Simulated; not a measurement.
# MnSe: the effect of functional

Crystal: MnSe.

```
CELL_PARAMETERS angstrom
0.00000 2.87067 2.87067
2.87067 0.00000 2.87067
2.87067 2.87067 0.00000
ATOMIC_POSITIONS crystal
Se 0.75000 0.75000 0.75000
Mn 0.00000 0.00000 0.00000
```

The cell isn't the ideal one: volume scaled by 0.96.

Alike in all runs:

```yaml
Program: an electronic-structure code
Task: single point
Potentials_or_basis: all-electron LAPW, scalar-relativistic
Cutoff: 295 eV (chosen from the basis error)
Basis_error_allowed: 0.001 eV/atom
k_mesh: 8 × 8 × 8
Occupations: fermi-dirac, width 0.05 eV
Spin: collinear spin, ferromagnetic start
Starting_moments: "[0.0, 4.0] μB"
```

One run gave: gap on the mesh none; pressure 1.5 GPa; moment 4.79 μB. Which functional did it use?
A. r2SCAN
B. LDA
C. PBEsol

C.

```tsv
functional	gap on the mesh (eV)	pressure (GPa)	moment (μB)
LDA	none	-1.9	4.66
PBEsol	none	1.5	4.79
r2SCAN	0.28	6.3	5.00
```

Caveats: a cell with one magnetic atom can't hold antiferromagnetic order, which such compounds often take; semilocal functionals often make such compounds metallic where correlation or magnetic order opens a gap, which also shifts bond lengths (some runs).

A k mesh can miss the band edges.

A gap of «none» marks a metal or a gap under the smearing width.

Wall times with 2 atoms in the input: LDA single point, 15 s; PBEsol single point, 16 s; r2SCAN single point, 27 s. They ran on 2 threads of Intel Xeon Platinum 8488C (Sapphire Rapids). Each time covers all that its run computed. The hosts were shared, so the times are rough. The program was a development build.
